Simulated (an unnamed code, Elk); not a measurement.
## Band table of MgS

```
Mg S
1.0
     0.00000    2.60165    2.60165
     2.60165    0.00000    2.60165
     2.60165    2.60165    0.00000
Mg S
1 1
Cartesian
  0.0000 0.0000 0.0000
  2.6016 2.6016 2.6016
```

Atoms are numbered in the order listed.

The cell is COD entry 9008672, as deposited and not checked against the literature; nothing was relaxed.

These are results of Elk 11.2.3 with local patches, DFT, TB-mBJ exchange potential with LDA correlation, all-electron APW+lo, Dirac cores, scalar-relativistic bands, not measurements.

Sampling and basis: a Γ-centred 8×8×8 k mesh, Fermi–Dirac smearing of 0.0272 eV, R·Kmax = 8 on the mean sphere radius, lmax = 10, no spin polarisation; Elk's stock basis has no local orbital for empty d or f shells, so empty levels can lie too high; the unnamed code's LAPW agrees with Elk's plain run of this crystal within 0.15 eV in the gap (where the two part, Elk's levels and gaps are left out).

Path points, in fractions of the reciprocal vectors: Γ (0.000, 0.000, 0.000), X (0.500, 0.000, 0.500), U (0.625, 0.250, 0.625), K (0.375, 0.375, 0.750), L (0.500, 0.500, 0.500), W (0.500, 0.250, 0.750). Levels in eV from the valence-band top; bands 5 to 13, counted from the lowest band of the run. The gap is 4.04 eV, indirect from Γ to X (0.5, 0, 0.5).

```
# k(1/Å) point b5 b6 b7 b8 b9 b10 b11 b12 b13
0.000 Γ -12.51 0.00 0.00 0.00 5.21 8.78 8.78 8.78 11.34
0.242 - -12.39 -0.57 -0.19 -0.19 5.89 8.13 9.24 9.24 10.05
0.483 - -12.05 -1.70 -0.64 -0.64 6.66 7.00 8.89 10.43 10.43
0.725 - -11.57 -2.79 -1.11 -1.11 5.52 6.05 10.32 12.02 12.02
0.966 - -11.13 -3.58 -1.44 -1.44 4.44 5.45 12.27 13.76 13.76
1.208 X -10.94 -3.87 -1.56 -1.56 4.04 5.25 13.31 14.35 14.94
1.350 - -10.94 -3.82 -1.78 -1.52 4.24 5.52 12.93 13.16 14.66
1.492 - -10.93 -3.66 -2.31 -1.42 4.62 6.36 11.91 12.07 14.02
1.634 U -10.95 -3.40 -2.86 -1.26 5.04 7.57 10.85 11.11 13.39
1.819 - -10.96 -3.34 -2.85 -1.41 5.62 8.05 9.82 10.44 13.80
2.004 - -10.97 -3.37 -2.68 -1.63 6.33 8.00 9.28 9.92 14.03
2.189 - -10.96 -3.34 -2.85 -1.41 5.62 8.05 9.82 10.44 13.80
2.374 K -10.95 -3.40 -2.86 -1.26 5.04 7.57 10.85 11.11 13.39
2.630 - -11.12 -3.42 -2.70 -0.88 5.99 9.04 9.49 9.53 12.69
2.886 - -11.51 -3.14 -1.80 -0.47 7.09 8.44 8.54 8.91 11.00
3.142 - -12.00 -2.13 -0.90 -0.18 6.99 8.03 8.83 9.22 9.77
3.399 - -12.38 -0.78 -0.23 -0.04 5.91 8.35 9.03 9.19 10.34
3.655 Γ -12.51 0.00 0.00 0.00 5.21 8.78 8.78 8.78 11.34
3.864 - -12.42 -0.60 -0.06 -0.06 5.69 8.55 8.98 8.98 10.89
4.073 - -12.16 -1.84 -0.22 -0.22 6.18 8.80 9.00 9.00 10.83
4.282 - -11.80 -3.10 -0.39 -0.39 5.98 8.46 8.46 10.11 12.07
4.491 - -11.45 -4.04 -0.52 -0.52 5.71 8.01 8.01 11.41 13.22
4.700 L -11.30 -4.40 -0.57 -0.57 5.60 7.85 7.85 11.75 13.61
4.914 - -11.25 -4.27 -1.04 -0.69 6.14 7.34 8.25 11.66 13.70
5.127 - -11.11 -3.91 -1.94 -1.05 6.64 7.08 9.42 10.43 13.57
5.341 - -10.97 -3.37 -2.68 -1.63 6.33 8.00 9.28 9.92 14.03
5.554 W -10.91 -2.96 -2.96 -2.06 6.30 8.81 8.81 9.25 15.96
5.756 - -10.92 -3.45 -2.36 -1.95 5.52 7.04 10.35 10.78 15.40
5.957 - -10.93 -3.77 -1.80 -1.70 4.47 5.74 12.41 12.53 15.06
6.158 X -10.94 -3.87 -1.56 -1.56 4.04 5.25 13.31 14.35 14.94
```

Wall time of the runs with 2 atoms in the input: unnamed code, 5.9 s. They ran on one thread of Arm Neoverse N1 (where recorded). Each time covers all that its run computed. Some hosts were shared, and the unnamed code was a development build.
